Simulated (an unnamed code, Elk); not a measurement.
# BeNi: eigenvalues along the path

```yaml
crystal:
  lattice:
    - [2.58700, 0.00000, 0.00000]
    - [0.00000, 2.58700, 0.00000]
    - [0.00000, 0.00000, 2.58700]
  atoms:
    - { symbol: Be, position: [0.00000, 0.00000, 0.00000] }
    - { symbol: Ni, position: [0.50000, 0.50000, 0.50000] }
```

Atom numbers follow the list: Be1, Ni2.

Structure from Materials Project entry mp-1033 (possibly hypothetical), not relaxed further.

Spin polarisation is left out, and whether a magnetic state lies lower isn't shown here.

All numbers below come from DFT, PBE, all-electron APW+lo, Dirac cores, scalar-relativistic bands with second-variational spin-orbit coupling (Elk 11.2.3 with local patches).

The runs use a Γ-centred 11×11×11 k mesh, Fermi–Dirac smearing of 0.0544 eV, R·Kmax = 8 on the mean sphere radius, lmax = 10, no spin polarisation; the unnamed code's LAPW agrees with Elk's plain run of this crystal in finding no gap (where the two part, Elk's levels and gaps are left out); second-variational spin–orbit splittings of p shells run somewhat low.

Path points, in fractions of the reciprocal vectors: Γ (0.000, 0.000, 0.000), X (0.000, 0.500, 0.000), M (0.500, 0.500, 0.000), R (0.500, 0.500, 0.500). Levels in eV from the Fermi level, one of each degenerate spinor pair; bands 7 to 29, counted from the lowest band of the run. The gap is zero.

```
# k(1/Å) point b7 b9 b11 b13 b15 b17 b19 b21 b23 b25 b27 b29
0.000 Γ -10.55 -3.69 -3.69 -1.41 -1.41 -1.26 6.88 6.98 6.98 14.38 14.38 20.91
0.405 - -9.99 -3.66 -3.58 -1.71 -1.63 -1.32 4.34 7.78 7.84 14.55 17.20 21.05
0.810 - -8.45 -3.99 -3.37 -2.23 -2.14 -1.29 1.11 9.91 9.96 15.04 19.16 19.77
1.214 X -6.92 -5.05 -3.26 -2.46 -2.37 -1.27 -0.01 11.65 11.67 15.42 17.04 17.21
1.518 - -6.56 -5.06 -3.15 -2.41 -2.32 -1.38 -0.03 9.88 11.71 13.41 17.53 17.68
1.822 - -5.55 -5.07 -2.87 -2.29 -2.21 -1.65 -0.11 7.74 9.28 11.84 19.24 19.38
2.125 - -5.05 -4.17 -2.53 -2.22 -2.08 -1.90 -0.38 6.19 6.38 11.99 19.65 19.82
2.429 M -5.04 -3.37 -2.25 -2.17 -2.06 -1.97 -0.75 4.96 5.93 12.06 19.63 19.73
2.858 - -5.69 -4.07 -2.74 -2.40 -2.02 -1.90 0.28 5.57 8.20 11.75 19.18 20.41
3.287 - -8.12 -3.57 -3.29 -2.44 -1.90 -1.68 2.38 5.75 10.06 14.15 17.78 21.55
3.717 - -9.92 -3.60 -3.59 -1.75 -1.59 -1.43 5.08 6.38 7.90 15.53 17.31 20.41
4.146 Γ -10.55 -3.69 -3.69 -1.41 -1.41 -1.26 6.88 6.98 6.98 14.38 14.38 20.91
4.567 - -9.94 -3.60 -3.59 -1.69 -1.59 -1.49 5.91 5.95 7.33 16.50 16.51 20.50
4.987 - -8.21 -3.38 -3.31 -2.18 -2.05 -2.00 4.56 4.57 7.97 16.95 18.00 18.09
5.408 - -5.96 -3.73 -3.63 -2.05 -1.93 -1.65 3.98 4.02 8.30 12.86 12.96 13.04
5.829 - -4.89 -4.47 -4.40 -1.18 -1.14 1.26 4.34 4.35 8.21 8.76 8.84 10.12
6.250 R -4.78 -4.78 -4.70 -0.72 -0.72 5.54 5.77 5.77 6.06 6.06 6.14 8.48
6.593 - -4.81 -4.58 -4.51 -1.14 -0.91 2.65 2.97 6.25 6.57 8.37 8.54 9.88
6.936 - -4.93 -4.35 -3.96 -1.97 -1.65 0.65 0.68 6.82 8.71 9.21 10.08 14.06
7.280 - -5.28 -5.03 -3.24 -2.67 -1.83 -0.99 0.10 7.97 10.21 11.55 11.79 18.54
7.623 - -6.47 -5.06 -3.11 -2.64 -2.05 -1.43 -0.01 9.88 11.20 14.37 14.77 18.33
7.967 X -6.92 -5.05 -3.26 -2.46 -2.37 -1.27 -0.01 11.65 11.67 15.42 17.04 17.21
9.684 R -4.78 -4.78 -4.70 -0.72 -0.72 5.54 5.77 5.77 6.06 6.06 6.14 8.48
10.089 - -4.83 -4.48 -4.42 -1.49 -0.73 2.47 2.57 5.39 6.00 9.26 10.05 10.15
10.494 - -4.97 -3.60 -3.53 -2.80 -0.75 -0.16 -0.06 5.07 5.94 10.99 15.14 15.23
10.899 M -5.04 -3.37 -2.25 -2.17 -2.06 -1.97 -0.75 4.96 5.93 12.06 19.63 19.73
```

Wall time of the runs with 2 atoms in the input: unnamed code, 10 s. They ran on one thread (processor not recorded). The unnamed code was a development build.
